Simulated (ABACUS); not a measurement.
## BeCo: equation of state with PBE

BeCo:

```
Co Be
1.0
     2.60600    0.00000    0.00000
     0.00000    2.60600    0.00000
     0.00000    0.00000    2.60600
Co Be
1 1
Cartesian
  1.3030 1.3030 1.3030
  0.0000 0.0000 0.0000
```

```yaml
Program: ABACUS 3.10.1
Task: equation of state
Functional: PBE
Potentials_or_basis: PseudoDojo NC SR 0.4.1 PBE standard
Cutoff: 1361 eV
Density_cutoff: 5442 eV
Basis: DZP LCAO (the cutoffs set its grid)
k_mesh: 10 × 10 × 10
Occupations: fermi-dirac, width 0.05 eV
Spin: collinear spin, ferromagnetic start
Starting_moments: "[2.0, 0.0] μB"
```

```
Equilibrium volume                      : 8.82 Å³/atom
Bulk modulus                            : 190 GPa
Pressure derivative of the bulk modulus : 3.7 (rough: it moves with the points fitted)
```

Energy against volume, from the lowest point:
| volume (Å³/atom) | energy (meV/atom) |
| --- | --- |
| 8.318 | 18.26 |
| 8.495 | 7.32 |
| 8.672 | 1.34 |
| 8.849 | 0.00 |
| 9.026 | 2.88 |
| 9.203 | 9.27 |
| 9.380 | 19.39 |

All runs of the series together: 89 s on 4 threads of Intel(R) Xeon(R) CPU @ 2.80GHz (Skylake/Cascade Lake), on a shared host.

Caveat: the atomic orbitals were generated for these runs and aren't a published set; the basis of atomic orbitals isn't converged, which shifts pressures, moduli and gaps.
